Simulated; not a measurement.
A first try at a convergence test of the k-point mesh of Cd, space group Im-3m, using the Python package of the program (0.2.0).

`kconv.py`
```python
"""k-point test for Cd."""

import dft as az
from tabulate import tabulate


def main() -> None:
    cell = (
        az.Lattice.of([-1.784322, 1.784322, 1.784322], [1.784322, -1.784322, 1.784322], [1.784322, 1.784322, -1.784322])
        .atom("Cd", [0.0, 0.0, 0.0])
    )

    base = cell.calculation().basis(38 * az.Ry).functional("PBEsol").occupations(az.OccupationsMethod.FERMI_DIRAC)

    rows = []
    for value in [1.0, 0.6, 0.4, 0.3]:
        rep = base.kpoints(spacing=value).run().report()
        rows.append((value, rep["free_energy_ev"] / len(rep["lattice"]["sites"]), rep["n_iterations"], rep["n_kpoints"]))

    print(tabulate(rows, headers=["spacing (1/A)", "F/atom (eV)", "iterations", "k-points"], floatfmt=".4f", tablefmt="simple"))

    # differences from the last row
    for row in rows[:-1]:
        shift = 1000 * (row[1] - rows[-1][1])
        print(f"{row[0]}: {shift:+.2f} meV/atom" + ("  (within 5 meV)" if abs(shift) < 5 else ""))


if __name__ == "__main__":
    main()
```

Output of `python kconv.py`:
```text
Traceback (most recent call last):
  File "kconv.py", line 29, in <module>
    main()
    ~~~~^^
  File "kconv.py", line 17, in main
    rep = base.kpoints(spacing=value).run().report()
TypeError: 'dict' object is not callable
```

Find the fault and give the corrected script.

The fault: report is a dict, not a method. The correction:

```diff
--- before
+++ after
@@ -16,3 +16,3 @@
     for value in [1.0, 0.6, 0.4, 0.3]:
-        rep = base.kpoints(spacing=value).run().report()
+        rep = base.kpoints(spacing=value).run().report
         rows.append((value, rep["free_energy_ev"] / len(rep["lattice"]["sites"]), rep["n_iterations"], rep["n_kpoints"]))
```

With that change:

`python kconv.py` gives:
```text
  spacing (1/A)    F/atom (eV)    iterations    k-points
---------------  -------------  ------------  ----------
         1.0000     -8183.4669             6           4
         0.6000     -8183.9211             6          10
         0.4000     -8184.0002             6          20
         0.3000     -8183.9728             6          35
1.0: +505.86 meV/atom
0.6: +51.74 meV/atom
0.4: -27.41 meV/atom
```

This isn't the structure that Cd takes at ambient conditions. Shifts are counted from the finest mesh, which is itself no proven limit. The whole script took 1.9 s on 1 thread of Arm Neoverse V2 (shared host), peak memory 0.32 GiB.

(Lines on the test bed's own set-up are left out of the output.)
